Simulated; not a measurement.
## Levels of theory for LuO2H2Cl (P2_1/m)

All numbers come from an electronic-structure code. No magnetic order; the structure comes from an open crystallographic database, the properties from the calculation.

The cell is LuO2H2Cl (from a published structure, hydrogen sites as listed); cell and atoms were relaxed with r2SCAN+rVV10. It is monoclinic, P2_1/m (No. 11); a = 6.131 Å, b = 3.492 Å, c = 6.518 Å, β = 104.9° in the conventional setting, 11.24 Å³ an atom. Around Lu lie 6 O at 2.28–2.35 Å and 2 Cl at 2.78 Å; around H lie 1 O at 0.97 Å and 1 Cl at 2.45 Å; around H lie 1 O at 0.97 Å and 2 Cl at 2.47 Å; around Cl lie 3 H at 2.45–2.47 Å and 2 Lu at 2.78 Å; around O lie 1 H at 0.97 Å and 3 Lu at 2.28–2.34 Å; around O lie 1 H at 0.97 Å and 3 Lu at 2.28–2.35 Å.

On this one geometry the levels give:
```csv
level,k mesh,gap (eV),kind,edges,least direct gap (eV)
PBE,4×8×4,4.82,direct,Γ,4.82
PBE+SOC,4×8×4,4.80,direct,Γ,4.80
r2SCAN,4×8×4,5.36,direct,Γ,5.36
HSE06,4×4×2,6.38,direct,Γ,6.38
PBE0,4×4×2,7.13,direct,Γ,7.13
```
PBE: smearing of 0.02 eV; the others have fixed occupations.
Wave cutoffs: 420 eV, 500 eV (r2SCAN).

With HSE06 the gap is 6.38 eV and direct, at Γ. Spin-orbit coupling changes the PBE gap by -0.021 eV, to 4.80 eV.

r2SCAN covers 34 % of the step from PBE to HSE06. Spin-orbit coupling moves the least or the direct gap by up to 0.02 eV, so it can be left out where a tenth of an eV counts. Among these functionals the gap stays direct.

Only the levels marked +SOC include spin-orbit coupling.

The meshes of the hybrids are coarse, so their gaps aren't converged to the digits shown.

Cost: 7 timed runs behind this (inputs of 12 atoms) took 5.1 to 47 s of wall time each (median 22 s), on one NVIDIA H100 GPU, with 2 threads of AMD EPYC 7R13 (Zen 3). For example: r2SCAN single point, 5.1 s; PBE band structure, 7.8 s; r2SCAN+rVV10 relaxation, 22 s; PBE0 single point, 40 s; HSE06 single point, 47 s. This isn't a like-for-like benchmark. The hosts were shared with other jobs. The program was a development build.
